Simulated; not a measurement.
# TaS2: the cost of one run

Program: an electronic-structure code. Level of theory: DFT PBE+D3(BJ), scalar-relativistic, plane waves, PAW. These are calculated values, not measurements.

13 further runs of the same task are left out: 13 set aside as unsound or not needed.

### 1 The system as given

It takes space group P6_3/mmc (No. 194, hexagonal). The conventional cell has a = 3.300 Å, b = 3.300 Å, c = 11.740 Å, α = 90.00°, β = 90.00°, γ = 120.00°. Ta (site symmetry -6m2) is surrounded by 6 S at 2.47 Å. S (site symmetry 3m) has 3 Ta at 2.47 Å as nearest neighbours.

As a file:

```
CELL_PARAMETERS angstrom
3.30035 0.00000 0.00000
-1.65018 2.85819 0.00000
0.00000 0.00000 11.73985
ATOMIC_POSITIONS crystal
Ta 0.00000 0.00000 0.25000
Ta 0.00000 0.00000 0.75000
S 0.33333 0.66667 0.11659
S 0.66667 0.33333 0.61659
S 0.33333 0.66667 0.38341
S 0.66667 0.33333 0.88341
```

This cell was relaxed beforehand with the same method: volume 18.46 Å³/atom, gap on the mesh none (metal).

### 2 The scan

The energy is mapped over volume and the cell's shape.

First coordinate, volume per atom: 7 values from 16.24 to 20.67 Å³. Second coordinate, c/a of the conventional cell: 7 values from 3.153 to 4.013.

Nothing else is relaxed (fractional coordinates fixed). Energies count from the relaxed crystal. Points are written as (first, second).

### 3 The run at (16.24 Å³, 3.153)

input.yaml reads:

```yaml
crystal:
  lattice:
    - [3.2923610874, 0.0, 0.0]
    - [-1.6461805437, 2.8512683402, 0.0]
    - [0.0, 0.0, 10.3811437448]
  atoms:
    - { symbol: Ta, position: [0.0, 0.0, 0.25] }
    - { symbol: Ta, position: [0.0, 0.0, 0.75] }
    - { symbol: S, position: [0.3333333333, 0.6666666667, 0.1165932393] }
    - { symbol: S, position: [0.6666666667, 0.3333333333, 0.6165932393] }
    - { symbol: S, position: [0.3333333333, 0.6666666667, 0.3834067607] }
    - { symbol: S, position: [0.6666666667, 0.3333333333, 0.8834067607] }
basis:
  ecutwfc: 420
kpoints:
  mp_grid: { grid: [15, 15, 4] }
hamiltonian:
  xc: pbe
  dispersion: d3bj
scf:
  occupations: { method: gaussian, width: 0.15 }
output:
  forces: true
  stress: true
  eigenvalues: true
  write_density: true
  write_potential: true
  elf: true
  volumetric_format: npy
```

The run is started by

```sh
$ dft run input.yaml --threads 4 --pin off --max-ram 8192MiB --backend cpu --events-out ev --progress --plain --runs-dir out
```

Q: Estimate wall time and peak memory on 4 threads of Intel Xeon at 2.50GHz (Skylake/Cascade Lake), shared host.

About 13 s, with a peak of 0.55 GiB.
